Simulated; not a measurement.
## Trial inputs on GaFe$_{3}$

The reference input for the program (plane-wave DFT with PAW):

```yaml
crystal:
  lattice:
    - [0.0, 2.891594, 2.891594]
    - [2.891594, 0.0, 2.891594]
    - [2.891594, 2.891594, 0.0]
  atoms:
    - { symbol: Ga, position: [0.0, 0.0, 0.0] }
    - { symbol: Fe, position: [0.5, 0.5, 0.5], spin: 4.0 }
    - { symbol: Fe, position: [0.75, 0.75, 0.75], spin: 4.0 }
    - { symbol: Fe, position: [0.25, 0.25, 0.25], spin: 4.0 }
basis:
  ecutwfc: 420
kpoints:
  mp_grid: { grid: [4, 4, 4] }
hamiltonian:
  xc: pbe
scf:
  occupations: { method: gaussian, width: 0.1 }
  lower_state_search: "off"
output:
  forces: true
  stress: true
  eigenvalues: true
  populations: true
magnetization:
  spin_polarized: true
```

Command:

```bash
dft run input.yaml --threads 1 --pin off --max-ram 1331MiB --backend cpu --events-out ev --progress --plain --runs-dir out
```

The run converges in 14 SCF iterations on 8 irreducible k-points: pressure -0.06 GPa, no gap, cell moment 6.72 μB.

Settings here are deliberately varied, not converged. Each trial's input is given as a difference from the reference's; energies are extrapolated to zero smearing where there is one, and pressure is positive in compression. Charged cells sit in a uniform background, and their pressures hang on that convention.

Question: Trial 1:

```diff
 crystal:
   atoms:
-    - { symbol: Ga, position: [0.0, 0.0, 0.0] }
-    - { symbol: Fe, position: [0.5, 0.5, 0.5], spin: 4.0 }
-    - { symbol: Fe, position: [0.75, 0.75, 0.75], spin: 4.0 }
-    - { symbol: Fe, position: [0.25, 0.25, 0.25], spin: 4.0 }
+    - { symbol: Ga, position: [0.0070778107, 0.0051391953, -0.0293512325] }
+    - { symbol: Fe, position: [0.5141380989, 0.4893279873, 0.4548904667], spin: 4.0 }
+    - { symbol: Fe, position: [0.7864025811, 0.7441590085, 0.7290699659], spin: 4.0 }
+    - { symbol: Fe, position: [0.2393020508, 0.2711457991, 0.2591976017], spin: 4.0 }
+total_charge: -2
 basis:
-  ecutwfc: 420
+  ecutwfc: "0.4 keV"
 kpoints:
+  band_path: { path: [[0, 0, 0], [0.5, 0, 0], [0.5, 0.5, 0.5]], npoints: 4 }
 scf:
+  max_iter: 82
```

What does the program give?

Answer: The program refuses the input:

```text
Error: YAML parse error: error: line 13 column 12: unknown unit factor `keV`
```

Question: Trial 2:

```diff
 basis:
-  ecutwfc: 420
+  ecutwfc: 280
 kpoints:
-  mp_grid: { grid: [4, 4, 4] }
+  mp_grid: { grid: [2, 2, 2] }
+  band_path: { path: [VBM, CBM], npoints: 5 }
 hamiltonian:
-  xc: pbe
+  xc: rpbe
+  hubbard:
+    sites: [{ species: Ga, l: d, u_eff: 7.9 }]
+    projectors: ortho-atomic
 scf:
-  occupations: { method: gaussian, width: 0.1 }
+  occupations: { method: fermi_dirac, width: "600 K" }
```

What happens?

Answer: The run converges in 11 SCF iterations on 3 irreducible k-points: pressure 15.61 GPa, no gap, cell moment 8.25 μB. It warns that the cutoff lies under the recommended one, 420 eV for these potentials; that the count of filled bands differs between k-points. Under a U the state reached may not be the lowest.

Question: Trial 3:

```diff
 kpoints:
-  mp_grid: { grid: [4, 4, 4] }
+  mp_grid: { grid: [2, 2, 2], shift: [0.5, 0.5, 0] }
 scf:
+  max_iter: 96
+relax:
+  adjacent_minimum: "off"
+  f_tol: 0.02
+elastic: {}
```

What happens?

Answer: The program refuses the input:

```text
Error: YAML parse error: relax, elastic: an input makes one kind of run: give each of these sections an input of its own (the manual's quickstart, § A run on a saved structure, says how one follows another)
```

Next try, with these keys changed back:

```diff
-relax:
-  adjacent_minimum: "off"
-  f_tol: 0.02
-elastic: {}
```

The run converges in 16 SCF iterations on 3 irreducible k-points: energy 5.86 meV per atom below the reference, pressure -0.37 GPa, no gap, cell moment 6.50 μB. It warns that the mesh lowers the symmetry.

Question: Trial 4:

```diff
 basis:
-  ecutwfc: 420
+  ecutwfc: 230
```

What happens?

Answer: The run converges in 16 SCF iterations on 8 irreducible k-points: energy 5.25 eV per atom above the reference, pressure 17.88 GPa (unreliable at so low a cutoff), no gap, cell moment 6.37 μB. It warns that the cutoff lies under the recommended one, 420 eV for these potentials.

Question: Trial 5:

```diff
+total_charge: 0.25
 basis:
-  ecutwfc: 420
+  ecutwfc: 60
 hamiltonian:
-  xc: pbe
+  xc: pbesol
 scf:
-  occupations: { method: gaussian, width: 0.1 }
+  occupations: { method: cold, width: 0.069 }
+  max_iter: 60
```

What happens?

Answer: The run converges in 15 SCF iterations on 8 irreducible k-points: pressure -8937 GPa (with the neutralising background of the charged cell) (unreliable at so low a cutoff), no gap, cell moment 0.00 μB. It warns that the cutoff lies under the recommended one, 420 eV for these potentials; that the starting moments were lost; that the state wasn't tested for a lower one.